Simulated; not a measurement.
Ga in place of Al: Al2O3 and Ga2O3

Theory: DFT PBE+D3(BJ), scalar-relativistic, plane waves, PAW. Settings: cutoff 420 eV, Γ-centred meshes spaced at most about 0.3 Å⁻¹ (2π included), Gaussian smearing. No spin polarisation.

Energies over the elements count from the elements' standard structures at the same level (O₂ as a molecule), with no fitted energy shifts.

Al2O3 in the corundum type (R-3c (No. 167); Materials Project, matches COD) has a = 4.780 Å, c = 13.038 Å, 8.60 Å³/atom, shortest distance 1.86 Å (Al–O), formation energy -3.072 eV/atom, a gap of 6.07 eV on its mesh:

Space group R-3c:H (No. 167). a = 4.780 Å, b = 4.780 Å, c = 13.038 Å, α = 90.00°, β = 90.00°, γ = 120.00°
```json
{"atom": "Al", "site": "12c", "symmetry": "3.", "x": "0.6667", "y": "0.3333", "z": "0.4812"}
{"atom": "O", "site": "18e", "symmetry": ".2", "x": "0.6936", "y": "0.0000", "z": "0.2500"}
```

Task: The element Ga takes the place of Al, and the cell is relaxed in the same type. What changes?

Result: Ga2O3 (COD) has a = 5.032 Å, c = 13.531 Å, 9.89 Å³/atom, shortest distance 1.94 Å (Ga–O), formation energy -1.882 eV/atom, a gap of 2.57 eV on its mesh. The volume per atom changes by +15.0 % and the formation energy by +1.190 eV/atom (from unrounded values). The gap narrows by 3.50 eV. The covalent radius goes from 1.21 Å (Al) to 1.22 Å (Ga), a change of +0.01 Å, and the nearest contact of that site goes from 1.86 Å (Al–O) to 1.94 Å (Ga–O); the electronegativity goes from 1.61 to 1.81.

```cif
data_structure
_symmetry_space_group_name_H-M 'R-3c:H'
_symmetry_Int_Tables_number 167
_cell_length_a 5.0321
_cell_length_b 5.0321
_cell_length_c 13.5309
_cell_angle_alpha 90.000
_cell_angle_beta 90.000
_cell_angle_gamma 120.000
_cell_volume 296.73
loop_
_atom_site_label
_atom_site_type_symbol
_atom_site_symmetry_multiplicity
_atom_site_Wyckoff_symbol
_atom_site_fract_x
_atom_site_fract_y
_atom_site_fract_z
_atom_site_occupancy
Ga1 Ga 12 c 0.66667 0.33333 0.18922 1
O1 O 18 e 0.96985 0.33333 0.08333 1
```

Kohn–Sham gaps at this level usually fall short of measured ones. A negative formation energy doesn't yet make a cell stable against other compositions.

Replacing Al by Ga expands the corundum lattice, makes its formation from the elements less exothermic and narrows the gap strongly. The nearly equal covalent radii miss the expansion. In these largely ionic oxides the trivalent ions are the better guide, and Ga³⁺, with its filled 3d shell, is larger than Al³⁺ with its neon-like core.

The same shell probably underlies the electronic trend. Because 3d electrons screen the nuclear charge poorly, the Ga 4s level lies deeper than Al 3s. This lowers the cation-s-derived conduction-band minimum relative to the mainly O 2p valence band, while Ga 3d–O 2p repulsion may also raise the valence-band top. More tightly held s electrons and a smaller electronegativity difference from oxygen also fit the weaker energy gain on oxidation.

The comparison supports a chemical trend within one structure type, not a preference of Ga2O3 for that type: its stable form under ambient conditions is the monoclinic β phase, in which half of the Ga is tetrahedrally coordinated.
